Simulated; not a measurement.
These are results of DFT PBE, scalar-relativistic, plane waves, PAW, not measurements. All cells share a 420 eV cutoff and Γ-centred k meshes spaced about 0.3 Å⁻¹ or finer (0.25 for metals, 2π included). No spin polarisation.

These are static total energies at zero pressure.

Two relaxed structures of Rb2PtC2:

1.

```yaml
crystal:
  lattice:
    - [-2.07831, 2.99041, 4.84668]
    - [2.07831, -2.99041, 4.84668]
    - [2.07831, 2.99041, -4.84668]
  atoms:
    - { symbol: Rb, position: [0.67475, 0.17475, 0.50000] }
    - { symbol: Rb, position: [0.32525, 0.82525, 0.50000] }
    - { symbol: Pt, position: [0.00000, 0.00000, 0.00000] }
    - { symbol: C, position: [0.88920, 0.50000, 0.38920] }
    - { symbol: C, position: [0.11080, 0.50000, 0.61080] }
```

2.

```yaml
crystal:
  lattice:
    - [5.47244, 0.00000, 0.00000]
    - [-2.73622, 4.73927, 0.00000]
    - [0.00000, 0.00000, 5.23687]
  atoms:
    - { symbol: Rb, position: [0.33333, 0.66667, 0.77491] }
    - { symbol: Rb, position: [0.66667, 0.33333, 0.22509] }
    - { symbol: Pt, position: [0.00000, 0.00000, 0.50000] }
    - { symbol: C, position: [0.00000, 0.00000, 0.87826] }
    - { symbol: C, position: [0.00000, 0.00000, 0.12175] }
```

Question: Which is lower in energy, and by how much?

Answer: Cell 2 is lower, by 0.45 eV/atom. Cell 1 has space group Immm (No. 71), 24.1 Å³/atom and a gap of 0.13 eV on its mesh; cell 2 has space group P-3m1 (No. 164), 27.2 Å³/atom and a gap of 1.08 eV. Counting C atoms around Pt and Rb (those within 1.25 times the shortest such distance or 1.15 times the sum of covalent radii; a plus sign parts nearer from farther groups), cell 1 has Rb 2+4, Pt 4 and cell 2 has Rb 3+3, Pt 2. Cell 1 and cell 2 both hold C–C pairs. The lower one is the more open, so pressure narrows the difference. In cell 1, around Rb lie 2 C at 3.22 Å, 1 Rb at 3.39 Å, 2 Pt at 3.44 Å, 4 C at 3.55 Å and 2 Pt at 3.78 Å; Pt has 4 C at 2.18 Å, 4 Rb at 3.44 Å and 4 Rb at 3.78 Å; around C lie 1 C at 1.33 Å, 2 Pt at 2.18 Å, 2 Rb at 3.22 Å and 4 Rb at 3.55 Å. In cell 2, around Rb lie 3 C at 3.21 Å, 3 Pt at 3.47 Å, 3 C at 3.64 Å and 3 Rb at 3.94 Å; around Pt lie 2 C at 1.98 Å, 2 C at 3.26 Å and 6 Rb at 3.47 Å; C has 1 C at 1.28 Å, 1 Pt at 1.98 Å, 3 Rb at 3.21 Å, 1 Pt at 3.26 Å and 3 Rb at 3.64 Å. Both come from trial cells of a structure search. Cell 2 has the structure into which a cell as deposited in COD relaxes.

Spin–orbit coupling, which can matter for Pt, is left out. Kohn–Sham gaps at this level usually fall short of measured ones. Small gaps are read on the mesh alone, and bands can cross between its points. With atoms moved at random, cell 2 came back. Cell 1 had no clear such test and can be a saddle point.

Wall-clock times, where recorded: PBE cell relaxation (4 runs, 5 atoms), 27 s to 2.9 min each on one thread; PBE phonon run, 6.2 min on 3 threads. They ran on Arm Neoverse V1. Launch command of the longest: `dft run input.yaml --threads 3 --pin off --max-ram 7680MiB --backend cpu --events-out ev --progress --plain --runs-dir out`. The times give a sense of scale, and aren't a controlled comparison. The hosts were shared, and the program was a development build.
